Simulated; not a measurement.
ZnO₂: symmetry broken, then relaxed

Level of theory: DFT PBEsol, scalar-relativistic, plane waves, PAW. The runs took a 420 eV cutoff, a Γ-centred 6×6×6 mesh and Gaussian smearing (0.05 eV). No spin polarisation. Energies are free energies at this smearing, counted from the undisturbed cell; pressure is positive in compression.

Zero of the scan (relaxed at this level; it needn't be the usual structure):

```
Zn O
1.0
     4.86879    0.00000    0.00000
     0.00000    4.86879    0.00000
     0.00000    0.00000    4.86879
Zn O
4 8
Cartesian
  0.0000 2.4344 2.4344
  2.4344 2.4344 0.0000
  2.4344 0.0000 2.4344
  0.0000 0.0000 0.0000
  2.0083 0.4261 4.4427
  0.4261 4.4427 2.0083
  4.4427 2.0083 0.4261
  2.8605 2.8605 2.8605
  2.0083 2.0083 2.0083
  0.4261 2.8605 4.4427
  4.4427 0.4261 2.8605
  2.8605 4.4427 0.4261
```

The atoms are displaced (Å, in the unstrained cell):

```tsv
atom	ux	uy	uz
Zn1	0.082	-0.165	0.077
Zn2	0.082	-0.165	0.077
Zn3	0.082	-0.165	0.077
Zn4	0.082	-0.165	0.077
O5	-0.041	0.083	-0.038
O6	-0.041	0.083	-0.038
O7	-0.041	0.083	-0.038
O8	-0.041	0.083	-0.038
O9	-0.041	0.083	-0.038
O10	-0.041	0.083	-0.038
O11	-0.041	0.083	-0.038
O12	-0.041	0.083	-0.038
```

The atoms are then relaxed in that fixed cell.

Task: Does the relaxation return to the undisturbed structure?

Result: Yes (up to a choice of domain or origin): same space group and volume, and an energy 0.0 meV/atom from it. The disturbance itself cost 92.4 meV/atom. The final space group reads Pa-3 (tolerance 0.05 Å) and the volume changes by 0.00 %.

Final structure:

```yaml
crystal:
  lattice:
    - [4.86879, 0.00000, 0.00000]
    - [0.00000, 4.86879, 0.00000]
    - [0.00000, 0.00000, 4.86879]
  atoms:
    - { symbol: Zn, position: [0.00000, 0.49999, 0.49999] }
    - { symbol: Zn, position: [0.50000, 0.50000, 0.00001] }
    - { symbol: Zn, position: [0.50000, 0.99998, 0.50001] }
    - { symbol: Zn, position: [0.00000, 0.00000, 0.99999] }
    - { symbol: O, position: [0.41248, 0.08752, 0.91248] }
    - { symbol: O, position: [0.08752, 0.91248, 0.41248] }
    - { symbol: O, position: [0.91248, 0.41248, 0.08751] }
    - { symbol: O, position: [0.58752, 0.58752, 0.58752] }
    - { symbol: O, position: [0.41248, 0.41247, 0.41249] }
    - { symbol: O, position: [0.08752, 0.58753, 0.91247] }
    - { symbol: O, position: [0.91248, 0.08752, 0.58752] }
    - { symbol: O, position: [0.58752, 0.91249, 0.08752] }
```

The relaxation, step by step (energy from the first step):

```csv
step,ΔE (meV/atom),largest force component (eV/Å),pressure (GPa)
1,0.0,2.278,n/a
2,-30.2,1.631,n/a
3,-92.4,0.036,n/a
4,-92.4,0.035,n/a
5,-92.4,0.001,n/a
```

Cost: 3 runs of about 9.6 core-minutes in all, on Arm Neoverse V1 (shared hosts).